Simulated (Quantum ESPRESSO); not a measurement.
# NbIn2Se2 in Quantum ESPRESSO: the effect of functional

The system is NbIn2Se2, a slab with vacuum.

```
CELL_PARAMETERS angstrom
3.45982 0.00000 0.00000
-1.72991 2.99629 0.00000
0.00000 0.00000 24.30757
ATOMIC_POSITIONS crystal
In 0.66667 0.33333 0.30855
Se 0.66667 0.33333 0.43145
Nb 0.00000 0.00000 0.50000
Se 0.66667 0.33333 0.56855
In 0.66667 0.33333 0.69145
```

Alike in all runs:

```yaml
Program: Quantum ESPRESSO 7.5
Task: work function
Potentials_or_basis: SG15 PBE 1.2
Cutoff: 952 eV
Density_cutoff: 3810 eV
k_mesh: 9 × 9 × 1
Occupations: fermi-dirac, width 0.05 eV
Spin: no spin polarisation
```

```tsv
functional	largest force (eV/Å)	work function (eV)
LDA	?	?
PBEsol	0.34	3.60
PBE	0.23	3.48
RPBE	0.26	3.33
revPBE	0.25	3.35
AM05	0.31	3.48
WC	0.33	3.59
rev-vdW-DF2	0.28	3.68
```

Q: What does the run with functional LDA give?

A: Largest force 0.42 eV/Å; work function 3.83 eV.

Caveats: the potentials were made for another functional, which shifts forces and pressure (some runs).

Time and hardware: 8 timed runs behind this needed 1.7 to 5.4 min of wall time each (median 1.9 min), on 2 MPI ranks of Arm Neoverse V2. The hosts were shared with other jobs.
